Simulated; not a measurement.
**Understanding KTaO₃ (perovskite structure) from first principles**

**What was measured.** A measured cell of cubic KTaO3 (space group Pm-3m) at 298 K, from the Crystallography Open Database (2000, doi:10.1107/S0108768100003906), has a = 3.988 Å and 12.69 Å³/atom.

The computed numbers are results of r²SCAN, scalar-relativistic (no spin polarisation) in a plane-wave PAW code at 500 eV, Γ-centred 6×6×6 mesh, 0.05 eV Gaussian smearing; PAW files: the program's generated set soft_2.

The start was a prototype's sites filled with these elements; the Crystallography Open Database holds the compound in this structure. The ideal cubic cell shuts out tilts of the octahedra, which such structures often take.

The relaxed structure (symmetry read at 0.01 Å). The structure is cubic, space group Pm-3m (No. 221). Conventional cell: a = 3.990 Å, b = 3.990 Å, c = 3.990 Å, α = 90.00°, β = 90.00°, γ = 90.00°. Around K (site symmetry m-3m) lie 12 O at 2.82 Å. Ta (site symmetry m-3m) has 6 O at 2.00 Å as nearest neighbours. O (site symmetry 4/mmm) has 2 Ta at 2.00 Å as nearest neighbours. (Shells end 15 % past the nearest neighbour.)

Results at this level of theory:

* Volume: 12.71 Å³/atom
* Band gap: 2.63 eV
* Smallest direct gap: 3.26 eV
* Bader charges: K 0.84; Ta 3.04; O -1.29 e
* Formation energy from the elements (0 K, uncorrected): -2.93 eV/atom
* Bulk modulus (Birch–Murnaghan): 209 GPa
* Pressure derivative B0′: 4.4
* Shear modulus (Hill): 135 GPa
* Young's modulus: 334 GPa
* Poisson's ratio: 0.23
* Elastically stable: yes

Formal charges K⁺, Ta⁵⁺, O²⁻ balance and leave closed shells on every ion, so a band insulator is expected, and the gap is 2.63 eV.

It is indirect: 2.63 eV, against 3.26 eV for the smallest direct gap. Within 0.6 eV of the edges the projected states are 99 % O 2p at the top of the valence band and 94 % Ta 5d at the bottom of the conduction band. The lowest excitation takes an electron from O back to Ta, as in ionic insulators.

Shannon's ionic radii give a check on the bond lengths: K⁺ with 12 neighbours 1.64 Å + O²⁻ 1.40 Å = 3.04 Å against a computed mean of 2.82 Å; Ta⁵⁺ with 6 neighbours 0.64 Å + O²⁻ 1.40 Å = 2.04 Å against a computed mean of 2.00 Å. The largest miss is -7 %; bonds shorter than the sum are usual where the bond is partly covalent, as with large, soft anions.

Bader charges against formal ones: K +0.84 (+1), Ta +3.04 (+5), O −1.29 (−2). The cations give up 65 % of the formal charge; Bader charges stay under formal ones because the anions' density reaches into the cations' basins, the more so the higher the formal charge and the softer the anion.

Q: How stiff is it, in energy terms?

A: B0·V0 = 208.9 GPa × 12.71 Å³ = 16.57 eV/atom sets the scale: near the minimum ΔE ≈ ½ B0 V0 x², with x = V/V0 − 1, and a pressure of 2.1 GPa squeezes the volume by about 1 %. At the ends of the curve: x = −4.0 % predicts 13.3 meV/atom and the run gives 14.3; x = +7.0 % predicts 40.6 meV/atom and the run gives 35.9. The curve is steeper than the parabola on the compressed side and flatter on the expanded side: the bulk modulus rises with pressure.

Q: Which Debye temperature follows from the elastic moduli?

A: K = 209 GPa and G = 135 GPa (Hill). With a density of 7.006 g/cm³ (mean mass 53.6 u, 12.71 Å³/atom), K = 209.1 and G = 135.2 GPa from the unrounded constants, v_l = √((K + 4G/3)/ρ) = 7450 m/s and v_t = √(G/ρ) = 4390 m/s. The mean [(1/v_l³ + 2/v_t³)/3]^(−1/3) is 4870 m/s, and θ_D = (ħ/k_B)(6π²/V)^(1/3) v_m ≈ 620 K, with V the volume an atom.

**Comparison.** The computed cell (3.990 Å, 12.71 Å³/atom) differs from the database's by +0.1 % in volume, about +0.0 % in length. Agreement this close is partly luck: the calculation is for a static lattice, the crystal has zero-point motion and thermal expansion.

Semilocal functionals underestimate band gaps, commonly by a third or more. For elements this heavy, spin–orbit coupling would shift levels and gaps; it isn't included here.

Wall-clock times with 5 atoms in the input, where recorded: r2SCAN single point (6 runs), 1.7 to 18 s each; r2SCAN elastic-constant run, 14 s. They ran on 4 threads of Arm Neoverse V1. Launch command: `dft run input.yaml --threads 4 --pin off --max-ram 7168MiB --backend cpu --events-out ev --progress --plain --runs-dir out`. This isn't a like-for-like benchmark. The hosts were shared with other jobs. The program was a development build.
